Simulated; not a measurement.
YSb under changes of volume

One of the cells (29.647 Å³/atom); the others are scaled copies at fixed shape and fractional positions:

```
Sb Y
1.0
     0.00000    3.09500    3.09500
     3.09500    0.00000    3.09500
     3.09500    3.09500    0.00000
Sb Y
1 1
Direct
  0.00000 0.00000 0.00000
  0.50000 0.50000 0.50000
```

* Program: an electronic-structure code
* Functional: PBEsol
* Dispersion: D4
* Potentials or basis: all-electron LAPW, point nuclei
* Cutoff: 182 eV (chosen from the basis error)
* Basis error allowed: 0.001 eV/atom
* k mesh: 8 × 8 × 8
* Occupations: fermi-dirac, width 0.05 eV
* Spin: no spin polarisation
* Hubbard terms: Y d U = 3 eV

```csv
volume (Å³/atom),energy over the lowest point (meV/atom),pressure (GPa)
27.868,31.92,5.1
28.461,?,?
29.054,5.77,2.1
29.647,0.58,0.8
30.240,0.00,-0.4
30.833,3.60,-1.5
31.426,10.95,-2.5
```

Task: What does the run at 28.461 Å³/atom give?

Result: Energy over the lowest point 16.05 meV/atom; pressure 3.5 GPa.

Worked out: A Birch-Murnaghan fit of order 3 (a polynomial in V^(-2/3)) to the other rows has its minimum at 30.02 Å³/atom with B0 = V·E''(V) = 59 GPa and B' = 4.0. It gives 16.03 meV/atom at 28.461 Å³/atom, against the run's 16.05, and -dE/dV = 3.5 GPa, against 3.5.

Energies are extrapolated to zero smearing.

Caveats: U is the effective U less J, on atomic orbitals that reach past the spheres; U without spin polarisation on a metal has little footing; pairwise dispersion overbinds metals, which lowers pressure and volume; the U is typed as a test and isn't derived for this compound.

Run times: 7 timed runs behind this (PBEsol+D4+U single point; inputs of 2 atoms) needed 5.5 to 6.3 s of wall time each (median 5.7 s), on one thread of Intel Xeon 6975P-C (Granite Rapids). Launch command: `dft run input.yaml --threads 1 --pin off --max-ram 2560MiB --backend cpu --events-out ev --progress --plain --runs-dir out`. The hosts were shared with other jobs. The program was a development build.
